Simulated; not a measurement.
# Sb2S3 — electric field gradients

The cell is a computed structure from the Materials Project (it need not be an observed phase), taken as it stands.

Space group Pnma (No. 62); a = 11.8001, b = 3.8447, c = 11.3671 Å.

```
site  Wyckoff  site symmetry       x       y       z
 Sb1       4c            .m.  0.8574  0.7500  0.4656
 Sb5       4c            .m.  0.9669  0.2500  0.1731
  S9       4c            .m.  0.8759  0.7500  0.0615
 S13       4c            .m.  0.0485  0.7500  0.3792
 S17       4c            .m.  0.3002  0.2500  0.1885
```

One atom of each set is listed.

Level of theory: DFT, PBE, plane waves and PAW, scalar-relativistic, 420 eV cutoff, Γ-centred 3×7×3 k-points, Fermi–Dirac smearing 0.02 eV.

C_Q = eQV_zz/h, which is 24.18 MHz for Q = 1 b and V_zz = 10²¹ V/m²; η = (V_xx − V_yy)/V_zz. ν_Q = 3|C_Q|/[2I(2I − 1)].

Sb-123: I = 7/2, Q = -692.0 mb; S-33: I = 3/2, Q = -69.40 mb. Quadrupole moments are those of Pyykkö's year-2017 table.

```json
{"site": "Sb1", "atoms": "4", "first shell": "3 S at 2.46–2.69 Å; also 2 S at 2.84 Å", "C_Q (MHz)": "332", "η": "0.05", "ν_Q (MHz)": "23.7"}
{"site": "Sb5", "atoms": "4", "first shell": "3 S at 2.52–2.54 Å; also 3 S at 3.18–3.25 Å", "C_Q (MHz)": "295", "η": "0.32", "ν_Q (MHz)": "21.0"}
{"site": "S9", "atoms": "4", "first shell": "2 Sb at 2.54 Å, angle 98°; also 1 Sb at 3.25 Å", "C_Q (MHz)": "23.3", "η": "0.44", "ν_Q (MHz)": "11.7"}
{"site": "S13", "atoms": "4", "first shell": "1 Sb at 2.46 Å; also 4 Sb at 2.84–3.18 Å", "C_Q (MHz)": "-12.1", "η": "0.67", "ν_Q (MHz)": "6.06"}
{"site": "S17", "atoms": "4", "first shell": "3 Sb at 2.52–2.69 Å", "C_Q (MHz)": "-9.78", "η": "0.72", "ν_Q (MHz)": "4.89"}
```

At Sb1 V_zz points along its shortest bond, to S (within 12°). At S9 V_zz stands upright on the plane of its two bonds (within 1°).

Without spin–orbit coupling (the program notes it for Sb) the gradients can shift by some per cent, and by up to a factor of two, as the program warns. With these PAW files V_zz is typically within 2 to 3 % of all-electron values, but misses above 10 % occur on Sb.

Timing: a run of the calculation behind this (20 atoms in its input) took 77 s (wall time) on one thread of Arm Neoverse V2. Launch command: `dft run input.yaml --threads 1 --pin off --max-ram 2560MiB --backend cpu --events-out ev --progress --plain --runs-dir out`. The host was shared, so the time is rough. The program was a development build.
